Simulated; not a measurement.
**Deforming CaS**

```xyz
2
Lattice="0.0000 2.8430 2.8430 2.8430 0.0000 2.8430 2.8430 2.8430 0.0000" Properties=species:S:1:pos:R:3 pbc="T T T"
Ca    0.0000    0.0000    0.0000
S     2.8430    2.8430    2.8430
```

Atom numbers follow the list: Ca1, S2.

The cell is COD entry 1011236, as deposited and not checked against the literature; nothing was relaxed. It is an old determination, and later ones may differ.

Theory: DFT, PBE, all-electron PAW with datasets made for the crystal, scalar-relativistic.

The runs use a Γ-centred 7×7×7 k mesh, Fermi–Dirac smearing of 0.01 eV, cutoff 240 eV (chosen by the program for this cell), no spin polarisation.

The unchanged cell is at 0.79 GPa.

Semilocal functionals give too small gaps.

x, y and z are the Cartesian axes of the cell as listed; fractional coordinates follow a strain, and an engineering shear is twice the off-diagonal strain component.

Vzz stands for the principal value of largest size of the field-gradient tensor, whatever its axis.

(1) One change gave: energy change under 1 meV/atom; stress change (xx, yy, zz, yz, xz, xy) 0.00, 0.00, 0.00, 0.00, 0.00, 0.34 GPa, compression positive; Vzz in 10²¹ V/m²: Ca1 0 → 0.07 (η = 0.97), S2 0 → -0.14 (η = 0.98); gap on the k mesh 2.42 → 2.39 eV. Which change was it?
A. xy engineering shear strain of -1 %
B. xy engineering shear strain of +2 %
C. atom 1 (Ca) moved by (0.0000, 0.0000, 0.0800) Å

Answers

(1) A. For xy engineering shear strain of +2 %: energy change under 1 meV/atom; stress change (xx, yy, zz, yz, xz, xy) 0.01, 0.01, -0.01, 0.00, 0.00, -0.68 GPa, compression positive; Vzz in 10²¹ V/m²: Ca1 0 → 0.14 (η = 0.94), S2 0 → -0.28 (η = 0.97); gap on the k mesh 2.42 → 2.36 eV. For atom 1 (Ca) moved by (0.0000, 0.0000, 0.0800) Å: energy change +5 meV/atom; stress change (xx, yy, zz, yz, xz, xy) -0.03, -0.03, 0.48, 0.00, 0.00, 0.00 GPa, compression positive; change of the force on Ca1 (0.000, 0.000, -0.263) eV/Å; Vzz in 10²¹ V/m²: Ca1 0 → -0.08 (η = 0.00), S2 0 → -0.10 (η = 0.00); gap on the k mesh 2.42 → 2.43 eV.

Cost: 4 timed runs behind this (inputs of 2 atoms) took 4.6 to 5.1 s of wall time each, on one thread of Intel Xeon 6975P-C (Granite Rapids) or Intel Xeon Platinum 8488C (Sapphire Rapids). Launch command: `dft run input.yaml --threads 1 --pin off --max-ram 2048MiB --backend cpu --events-out ev --progress --plain --runs-dir out`. The hosts were shared, so the times are rough. The program was a development build.
